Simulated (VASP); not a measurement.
# GaAs (Pmm2) in VASP: notebook

The runs below take GaAs through single point, with PBEsol.

All numbers are computed with VASP 6.6.1; they aren't measurements. Logs are shortened: lines on timing, memory, paths and dates and some standing lists are left out, and cuts for length are marked.

## (1) Starting point

Symmetry: Pmm2, No. 25, orthorhombic system. The conventional cell has a = 2.675 Å, b = 5.269 Å, c = 2.822 Å, α = 90.00°, β = 90.00°, γ = 90.00°. Around As (site symmetry mm2) lie 4 As at 2.68 to 2.82 Å and 2 Ga at 2.82 Å. Around Ga (site symmetry mm2) lie 4 Ga at 2.68 to 2.82 Å and 2 As at 2.82 Å.

Measurements of this composition are mostly on another form, of space group No. 216.

## (2) Single point, PBEsol

INCAR reads:

```
SYSTEM = GaAs
PREC = Accurate ; ENCUT = 900
EDIFF = 1E-6 ; ISMEAR = 0
SIGMA = 0.05 ; LREAL = .FALSE.
LASPH = .TRUE. ; NELM = 100
ALGO = Normal ; ISIF = 2
LWAVE = .FALSE. ; LCHARG = .FALSE.
GGA = PS ; NBANDS = 16
ADDGRID = .FALSE.
```

KPOINTS reads:

```
Automatic mesh
0
G
  14 8 14
  0 0 0
```

POSCAR reads:

```
GaAs
1.0
    2.6750630000      0.0000000000      0.0000000000
    0.0000000000      5.2694780000      0.0000000000
    0.0000000000      0.0000000000      2.8221000000
As Ga
1 1
Direct
    0.0141310000      0.0026390000     -0.0361220000
   -0.0024510000      0.4976780000      0.6388620000
```

Potentials or basis: VASP PAW PBE potentials, release 64 (As, Ga_h).

On the command line:

```bash
$ cat potpaw_PBE.64/As/POTCAR potpaw_PBE.64/Ga_h/POTCAR > POTCAR
$ mpirun -np 1 vasp_std > vasp.out
```

OUTCAR:

```text
SYSTEM = GaAs
   PREC = Accurate
   ENCUT = 900
   EDIFF = 1E-6
   ISMEAR = 0
   LREAL = .FALSE.
   LASPH = .TRUE.
   NELM = 100
   ISIF = 2
   GGA = PS

 Found    788 irreducible k-points:

 Following reciprocal coordinates:
            Coordinates               Weight
  0.000000  0.000000  0.000000      1.000000
  0.071429  0.000000  0.000000      2.000000
  0.142857  0.000000  0.000000      2.000000
  0.214286  0.000000  0.000000      2.000000
  0.285714  0.000000  0.000000      2.000000
  0.357143  0.000000  0.000000      2.000000
   k-points           NKPTS =    788   k-points in BZ     NKDIM =    788   number of bands    NBANDS=     16
   number of dos      NEDOS =    301   number of ions     NIONS =      2
   total plane-waves  NPLWV =  42336
   dimension x,y,z NGX =    28 NGY =   54 NGZ =   28
   dimension x,y,z NGXF=    56 NGYF=  108 NGZF=   56
   ions per type =               1   1
   NGX,Y,Z   is equivalent  to a cutoff of  17.40, 17.04, 16.49 a.u.
   NGXF,Y,Z  is equivalent  to a cutoff of  34.80, 34.07, 32.99 a.u.
 SYSTEM =  GaAs
   PREC   = accura    normal or accurate (medium, high low for compatibility)
   ISTART =      0    job   : 0-new  1-cont  2-samecut
   ICHARG =      2    charge: 1-file 2-atom 10-const
   ISPIN  =      1    spin polarized calculation?
   LNONCOLLINEAR =      F non collinear calculations
   LSORBIT =      F    spin-orbit coupling
   LASPH  =      T    aspherical Exc in radial PAW
   ENCUT  =  900.0 eV  66.15 Ry    8.13 a.u.   6.54 12.89  6.90*2*pi/ulx,y,z
   NELM   =    100;   NELMIN=  2; NELMDL= -5     # of ELM steps
   EDIFF  = 0.1E-05   stopping-criterion for ELM
   LREAL  =      F    real-space projection
   EDIFFG = 0.1E-04   stopping-criterion for IOM
   NSW    =      0    number of steps for IOM
   IBRION =     -1    ionic relax: 0-MD 1-quasi-New 2-CG
   NFREE  =      0    steps in history (QN), initial steepest desc. (CG)
   ISIF   =      2    stress and relaxation
   ISYM   =      2    0-nonsym 1-usesym 2-fastsym
   POTIM  = 0.5000    time-step for ionic-motion
   TEBEG  =    0.0;   TEEND  =   0.0 temperature during run
   PSTRESS=    0.0 pullay stress
   NELECT =      18.0000    total number of electrons
   NUPDOWN=      -1.0000    fix difference up-down
   EMIN   =  10.00;   EMAX   =-10.00  energy-range for DOS
   EFERMI =   0.00;   METHOD = LEGACY
   ISMEAR =     0;   SIGMA  =   0.05  broadening in eV -4-tet -1-fermi 0-gaus
   EFERMI_NEDOS =   21; number of points for ismear=-14 and -15
   IALGO  =     38    algorithm
   IMIX   =      4    mixing-type and parameters
     AMIX     =   0.40;   BMIX     =  1.00
     AMIX_MAG =   1.60;   BMIX_MAG =  1.00
  volume/ion in A,a.u.               =      19.89       134.23
  Fermi-wavevector in a.u.,A,eV,Ry     =   1.256824  2.375052 21.491839  1.579606
  Thomas-Fermi vector in A             =   2.390513
   LORBIT       =      0    0 simple, 1 ext, 2 COOP (PROOUT), +10 PAW based schemes
   GGA     = PS    functional components
   LHFCALC =     F    Hartree Fock is set to
   AEXX    =    0.0000 exact exchange contribution
   IVDW    =     0    specifies the selected vdW correction
   LEPSILON=     F    determine dielectric tensor
   LRPA    =     F    only Hartree local field effects (RPA)
 non-spin polarized calculation
 Gauss-broadening in eV      SIGMA  =   0.05
  energy-cutoff  :      900.00
  volume of cell :       39.78
 maximum number of plane-waves:      2466
 NGX is ok and might be reduce to    28
   NGX = 13   NGY = 25   NGZ = 13

 number of electron      18.0000001 magnetization

 Free energy of the ion-electron system (eV)
  ---------------------------------------------------
  ext. energy  EPLUGINS =         0.00000000
  ---------------------------------------------------
  free energy    TOTEN  =        -8.27202979 eV

  energy without entropy =       -8.27013557  energy(sigma->0) =       -8.27108268

 E-fermi :   5.8989     XC(G=0): -10.6510

 val. band max:        5.8986478302   @ k =   0.2857  -0.3750  -0.3571
 cond. band min:       5.8989456747   @ k =   0.2143  -0.1250  -0.0714
 fundamental gap:      0.0002978445
 Fermi energy:         5.8988928139

 k-point     1 :       0.0000    0.0000    0.0000
  band No.  band energies     occupation
      1      -9.0770      2.00000
      2      -8.9745      2.00000
      3      -8.7118      2.00000
      4      -8.6451      2.00000
      5      -8.5915      2.00000
      6      -7.7954      2.00000
      7      -1.7316      2.00000
      8       0.4244      2.00000
      9       9.7612      0.00000
     10      11.4821      0.00000
     11      12.9650      0.00000
     12      13.5666      0.00000
     13      15.8742      0.00000
     14      17.2780      0.00000
     15      17.6455      0.00000
     16      18.1422      0.00000

 k-point     2 :       0.0714    0.0000    0.0000
  band No.  band energies     occupation
      1      -9.0579      2.00000
      2      -8.9669      2.00000
      3      -8.7108      2.00000
      4      -8.6565      2.00000
      5      -8.5999      2.00000
      6      -7.6977      2.00000
      7      -1.6310      2.00000
      8       0.5250      2.00000
      9       9.8479      0.00000
     10      10.2357      0.00000
     11      13.0567      0.00000
     12      13.6865      0.00000
     13      15.9859      0.00000
     14      16.7531      0.00000
     15      17.8924      0.00000
     16      18.5754      0.00000

 k-point     3 :       0.1429    0.0000    0.0000
  band No.  band energies     occupation
      1      -9.0117      2.00000
      2      -8.9401      2.00000
      3      -8.7080      2.00000
      4      -8.6878      2.00000
      5      -8.6232      2.00000
      6      -7.4045      2.00000
      7      -1.3271      2.00000
      8       0.8221      2.00000
      9       8.0336      0.00000
     10      10.1044      0.00000
     11      13.3092      0.00000
     12      13.6147      0.00000
     13      14.1863      0.00000
     14      17.3460      0.00000
     15      17.4019      0.00000
     16      18.2656      0.00000

 k-point     4 :       0.2143    0.0000    0.0000
  band No.  band energies     occupation
      1      -8.9728      2.00000
      2      -8.8771      2.00000
      3      -8.7327      2.00000
      4      -8.7036      2.00000
      5      -8.6566      2.00000
      6      -6.9195      2.00000
      7      -0.8150      2.00000
      8       1.2996      2.00000
      9       5.7925      1.99739
     10      10.5098      0.00000
     11      11.4207      0.00000
     12      13.5774      0.00000
     13      14.5598      0.00000
     14      15.2799      0.00000
     15      17.9684      0.00000
     16      18.7262      0.00000

 k-point     5 :       0.2857    0.0000    0.0000
  band No.  band energies     occupation
      1      -8.9508      2.00000
      2      -8.7894      2.00000
      3      -8.7810      2.00000
      4      -8.6990      2.00000
      5      -8.6934      2.00000
      6      -6.2582      2.00000
      7      -0.0917      2.00000
      8       1.9246      2.00000
      9       3.7114      2.00000
     10       9.2191      0.00000
     11      11.0257      0.00000
     12      12.6657      0.00000
     13      14.7721      0.00000
     14      15.2260      0.00000
     15      18.6566      0.00000
     16      19.3341      0.00000

 k-point     6 :       0.3571    0.0000    0.0000
  band No.  band energies     occupation
      1      -8.9365      2.00000
      2      -8.8239      2.00000
      3      -8.7263      2.00000
      4      -8.7071      2.00000
      5      -8.6948      2.00000
      6      -5.4653      2.00000
      7       0.8124      2.00000
      8       1.9174      2.00000
      9       2.6292      2.00000
     10       7.1902      0.00000
     11      11.0888      0.00000
     12      11.5772      0.00000
     13      15.3165      0.00000
     14      16.0236      0.00000
     15      19.4426      0.00000
     16      20.0520      0.00000

 [... further k-points ...]

------------------------ aborting loop because EDIFF is reached ----------------------------------------

  FORCE on cell =-STRESS in cart. coord.  units (eV):
  Direction    XX          YY          ZZ          XY          YZ          ZX
  --------------------------------------------------------------------------------------
  -------------------------------------------------------------------------------------
  Total       -1.0082416     -0.6832552     -0.8065654     -0.0002101     -0.0317922      0.0082157
  in kB      -40.6070249    -27.5181696    -32.4844962     -0.0084626     -1.2804333      0.3308894
  external PRESSURE =     -33.5365636 kB  Pullay stress =       0.0000000 kB

 VOLUME and BASIS-vectors are now :
 -----------------------------------------------------------------------------
  energy-cutoff  :      900.00
  volume of cell :       39.78
      direct lattice vectors                 reciprocal lattice vectors
     2.675063000  0.000000000  0.000000000     0.373822972  0.000000000  0.000000000
     0.000000000  5.269478000  0.000000000     0.000000000  0.189772118  0.000000000
     0.000000000  0.000000000  2.822100000     0.000000000  0.000000000  0.354346054

 POSITION                                       TOTAL-FORCE (eV/Angst)
 -----------------------------------------------------------------------------------
      0.03780      0.01391      2.72016        -0.014875     -0.051006     -0.042468
      2.66851      2.62250      1.80293         0.014875      0.051006      0.042468
 -----------------------------------------------------------------------------------
    total drift:                                0.000325      0.000174      0.000824

  FREE ENERGIE OF THE ION-ELECTRON SYSTEM (eV)
  ---------------------------------------------------
  free  energy   TOTEN  =        -8.2720297921 eV

  energy  without entropy=       -8.2701355741  energy(sigma->0) =       -8.27108268
```

Wall time 6.3 min (1 thread of Intel Xeon 6975P-C (Granite Rapids), shared host); peak memory 1.2 GiB.

These settings aren't checked as converged: the numbers below hold their error.

What came out:

```yaml
Free_energy: -8.2720 eV
Pressure: -3.4 GPa
Largest_force: 0.068 eV/Å
Band_gap_on_the_k_mesh: none (metal or under the smearing width)
```

Caveat: the PAW data sets were made with another functional, which shifts forces and pressure a little.

## (3) Single point, PBEsol

INCAR, as its differences from that of step 2:

```diff
@@ -1,3 +1,3 @@
 SYSTEM = GaAs
-PREC = Accurate ; ENCUT = 900
+PREC = Accurate ; ENCUT = 1400
 EDIFF = 1E-6 ; ISMEAR = 0
```

KPOINTS reads:

```
Automatic mesh
0
G
  12 6 12
  0 0 0
```

POSCAR reads:

```
GaAs
1.0
    2.6750630000      0.0000000000      0.0000000000
    0.0000000000      5.2694780000      0.0000000000
    0.0000000000      0.0000000000      2.8221000000
As Ga
1 1
Direct
    0.0000000000      0.0000000000      0.0006130000
    0.0000000000      0.5000000000      0.6493870000
```

Potentials or basis: VASP PAW PBE potentials, release 64 (As, Ga_h).

On the command line:

```bash
$ cat potpaw_PBE.64/As/POTCAR potpaw_PBE.64/Ga_h/POTCAR > POTCAR
$ mpirun -np 1 vasp_std > vasp.out
```

Wall time 2.9 min (1 thread of Intel Xeon 6975P-C (Granite Rapids), shared host); peak memory 0.71 GiB.

The run converged, but some of its settings lie outside the range that counts as converged, so its numbers aren't taken as properties of the crystal.

Results:

| Item | Value |
| --- | --- |
| Free energy | -8.2939 eV |
| Pressure | -3.4 GPa |
| Largest force | 0.077 eV/Å |
| Band gap on the k mesh | none (metal or under the smearing width) |

Caveat: the PAW data sets were made with another functional, which shifts forces and pressure a little.

## (4) Single point, PBEsol

INCAR is that of step 3.

KPOINTS is that of step 3.

POSCAR reads:

```
GaAs
1.0
    2.6750630000      0.0000000000      0.0000000000
    0.0000000000      5.2694780000      0.0000000000
    0.0000000000      0.0000000000      2.8221000000
As Ga
1 1
Direct
    0.0141310000      0.0026390000     -0.0361220000
   -0.0024510000      0.4976780000      0.6388620000
```

On the command line:

```bash
$ cat potpaw_PBE.64/As/POTCAR potpaw_PBE.64/Ga_h/POTCAR > POTCAR
$ mpirun -np 1 vasp_std > vasp.out
```

Run time: 5.7 min. Hardware: 1 thread of Intel Xeon 6975P-C (Granite Rapids), shared host; peak memory 1.3 GiB.

The run converged, but some of its settings lie outside the range that counts as converged, so its numbers aren't taken as properties of the crystal.

Results:

```
Free energy            : -8.2983 eV
Pressure               : -3.3 GPa
Largest force          : 0.089 eV/Å
Band gap on the k mesh : none (metal or under the smearing width)
```

Caveat: the PAW data sets were made with another functional, which shifts forces and pressure a little.
